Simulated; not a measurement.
**AuCu3-type LaPd₃**

**What was measured.** A cell as deposited of cubic LaPd3 (space group Pm-3m), temperature not stated, from the Crystallography Open Database (1982), has a = 4.228 Å and 18.89 Å³/atom.

Method: PBEsol, scalar-relativistic; no spin polarisation; PAW, 420 eV, 8×8×8 k-mesh, Gaussian smearing of 0.05 eV; PAW files: the program's generated set soft_2.

```
La Pd
1.0
     4.14993    0.00000    0.00000
     0.00000    4.14993    0.00000
     0.00000    0.00000    4.14993
La Pd
1 3
Cartesian
  0.0000 0.0000 0.0000
  0.0000 2.0750 2.0750
  2.0750 2.0750 0.0000
  2.0750 0.0000 2.0750
```

The start was a prototype's sites filled with these elements; the Crystallography Open Database holds the compound in this structure.

The cell above was scaled in volume, its shape and atoms being fixed by the lattice's symmetry. Energies are counted from the cell above.

The cell is relaxed to zero pressure at this level.

| V (Å³/atom) | ΔE (meV/atom) | P from the stress (GPa) |
| --- | --- | --- |
| 17.153 | 12.85 | 5.96 |
| 17.510 | 3.13 | 2.82 |
| 17.867 | 0.00 | 0.04 |
| 18.225 | 2.71 | -2.42 |
| 18.582 | 10.61 | -4.61 |

Problem. Do the energies and the pressures agree? Compare −ΔE/ΔV between neighbouring points (1 meV/Å³ = 0.1602 GPa) with the mean of their pressures.

Solution. 
```tsv
interval (Å³/atom)	−ΔE/ΔV (GPa)	mean P (GPa)
17.15 to 17.51	4.4	4.4
17.51 to 17.87	1.4	1.4
17.87 to 18.22	-1.2	-1.2
18.22 to 18.58	-3.5	-3.5
```
They differ by 0.03 GPa at most.

Problem. What do the two routes give for V0, B0 and B0′?

Solution. A third-order Birch–Murnaghan fit of the energies: V0 = 17.87 Å³/atom, B0 = 131 GPa, B0′ = 5.0. A polynomial of P in ln V, with B = −dP/d ln V at P = 0: V0 = 17.87 Å³/atom, B0 = 131 GPa, B0′ = 5.0.

B0·V0 = 130.7 GPa × 17.87 Å³ = 14.58 eV/atom sets the scale: near the minimum ΔE ≈ ½ B0 V0 x², with x = V/V0 − 1, and a pressure of 1.3 GPa squeezes the volume by about 1 %. At the ends of the curve: x = −4.0 % predicts 11.8 meV/atom and the run gives 12.9; x = +4.0 % predicts 11.5 meV/atom and the run gives 10.6. The lopsidedness is anharmonic: atoms resist being pushed together more than being pulled apart.

**Comparison.** The computed cell (4.150 Å, 17.87 Å³/atom) differs from the database's by −5.4 % in volume, about −1.8 % in length. That is a large miss for PBEsol, or the entry is off.

For elements this heavy, spin–orbit coupling would shift levels and gaps; it isn't included here. The run is a metal.

The energies and stresses describe one smooth minimum, with a bulk modulus of 131 GPa, between those of soft lanthanum and stiff palladium. In the AuCu3 structure the La–Pd and Pd–Pd contacts are equal by symmetry, so the large La atom stretches the palladium sublattice beyond its spacing in the element. This weakens the Pd–Pd bonding, while mixing of La 5d with Pd 4d states and charge transfer towards palladium probably recover part of the stiffness.

The agreement between the two routes shows numerical consistency, not an accurate equilibrium volume, since both rest on the same functional and PAW files. The deposited volume lies beyond the expanded end of the curve, where the calculated stress is already -4.61 GPa; ordinary thermal expansion is too small to bridge that gap. An error in the lanthanum dataset, or an off-stoichiometric sample behind the entry, are possible causes. If the calculated cell is indeed too small, the bulk modulus is probably too high as well.

Timing: 5 of the runs behind this (PBEsol single point; inputs of 4 atoms) needed 2.5 to 14 s of wall time each (median 2.8 s), on 4 threads (processor not recorded). The program was a development build.
